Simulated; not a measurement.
Fe2Si:

```
CELL_PARAMETERS angstrom
3.89994 0.00000 0.00000
-1.94997 3.37745 0.00000
0.00000 0.00000 4.81744
ATOMIC_POSITIONS crystal
Fe 0.00000 0.00000 0.00000
Fe 0.00000 0.00000 0.50000
Fe 0.66667 0.33333 0.32093
Fe 0.33333 0.66667 0.67907
Si 0.33333 0.66667 0.18118
Si 0.66667 0.33333 0.81882
```

The cell comes from a database or a generator and needn't be the stable form of this composition.

- Program: an electronic-structure code
- Task: single point
- Functional: PBE
- Potentials or basis: built-in PAW
- Cutoff: 420 eV (not typed: the program's choice for these potentials)
- k mesh: 8 × 8 × 6
- Occupations: fermi-dirac, width 0.05 eV
- Spin: collinear spin, ferromagnetic start
- Starting moments: [3.0, 3.0, 3.0, 3.0, 0.0, 0.0] μB

On this cell: pressure 4.3 GPa; largest force 0.055 eV/Å; net moment 4.04 μB per cell; site moments Fe +0.16, +2.54, +0.73; Si -0.03 μB; band gap on the k mesh none (metal or under the smearing width).

The same run follows on a disturbed copy (atoms moved at random, drawn with an rms of 0.05 Å):

```
CELL_PARAMETERS angstrom
3.89994 0.00000 0.00000
-1.94997 3.37745 0.00000
0.00000 0.00000 4.81744
ATOMIC_POSITIONS crystal
Fe 0.00691 0.00776 0.00932
Fe 0.98784 0.99952 0.50208
Fe 0.66845 0.33989 0.32185
Fe 0.32121 0.66338 0.68444
Si 0.33548 0.66557 0.18089
Si 0.65742 0.34354 0.81183
```

Question: What does the disturbed cell give?

Answer: The energy (extrapolated to zero smearing) moves by +9.7 meV/atom; pressure 4.9 GPa; largest force 0.682 eV/Å; net moment 4.05 μB per cell; site moments Fe +0.16, +2.53, +0.75, +0.72; Si -0.03 μB; band gap on the k mesh none (metal or under the smearing width).

Forces in eV/Å, atoms in the order of the input:
```
Fe  -0.298 -0.189 -0.502
Fe   0.258  0.120  0.165
Fe  -0.091 -0.282  0.047
Fe   0.036  0.431 -0.301
Si  -0.240  0.274  0.113
Si   0.336 -0.353  0.477
```

Stress tensor (GPa, compression positive):
```
 5.43 -0.74  0.46
-0.74  5.33 -0.16
 0.46 -0.16  4.07
```

Timing: of two timed runs behind this (PBE single point; inputs of 6 atoms), the shorter needed 19 s of wall time and the longer 2.2 min, on 2 threads of Arm Neoverse V1. Launch command: `dft run input.yaml --threads 2 --pin off --max-ram 5120MiB --backend cpu --events-out ev --progress --plain --runs-dir out`. The hosts were shared, and the program was a development build.
